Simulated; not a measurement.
# Pressure against volume: YMg

Space group Pm-3m (No. 221). a = 3.809 Å, b = 3.809 Å, c = 3.809 Å, α = 90.00°, β = 90.00°, γ = 90.00°
```json
{"atom": "Y", "site": "1a", "symmetry": "m-3m", "x": "0.0000", "y": "0.0000", "z": "0.0000"}
{"atom": "Mg", "site": "1b", "symmetry": "m-3m", "x": "0.5000", "y": "0.5000", "z": "0.5000"}
```

The runs use the primitive cell with vectors (3.809, 0.000, 0.000), (0.000, 3.809, 0.000), (0.000, 0.000, 3.809) Å, to which the k mesh refers.

The cell is the one relaxed in the Materials Project (mp-615), not relaxed further here; entries there can be hypothetical.

Spin polarisation is left out, and whether a magnetic state lies lower isn't shown here.

Levels of theory: DFT, r2SCAN, all-electron LAPW, scalar-relativistic; DFT, r2SCAN, PAW with the program's default frozen-core files, scalar-relativistic.

For LAPW: a Γ-centred 9×9×9 k mesh, Fermi–Dirac smearing of 0.08 eV, basis error target 0.25 meV/atom, no spin polarisation. PAW takes a cutoff of 500 eV at this cell (files made with PBE, cores remade for this functional). The runs share mesh, smearing and spin set-up. Plane-wave (PAW) pressures include the program's estimate of the Pulay term.

The cell above is scaled evenly, with fractional coordinates and shape held.

```csv
V/V(cell),V (Å³/atom),"P, LAPW (GPa)","P, PAW (GPa)","free energy over the lowest listed, PAW (meV/atom)"
0.9600,26.517,2.15,2.15,7.9
0.9800,27.070,1.14,1.14,2.3
1.0000,27.622,0.21,0.21,0.0
1.0200,28.175,-0.64,-0.64,0.8
1.0400,28.727,-1.42,-1.42,4.3
```

Question: What do Birch–Murnaghan fits to the pressures give?

Answer: LAPW: V0 = 27.75 Å³/atom, B0 = 44 GPa, B0′ = 3.3; PAW: V0 = 27.75 Å³/atom, B0 = 44 GPa, B0′ = 3.3.

PAW's V0 lies 0.00 % from the all-electron value and its B0 -0.1 %. Symmetry fixes shape and coordinates here, so this is the relaxed modulus.

Timing: 10 timed runs behind this (inputs of 2 atoms) took 5.5 to 15 s of wall time each (median 8.7 s), on one thread of Arm Neoverse V2. Launch command: `dft run input.yaml --threads 1 --pin off --max-ram 2048MiB --backend cpu --events-out ev --progress --plain --runs-dir out`. The hosts were shared with other jobs. The program was a development build.
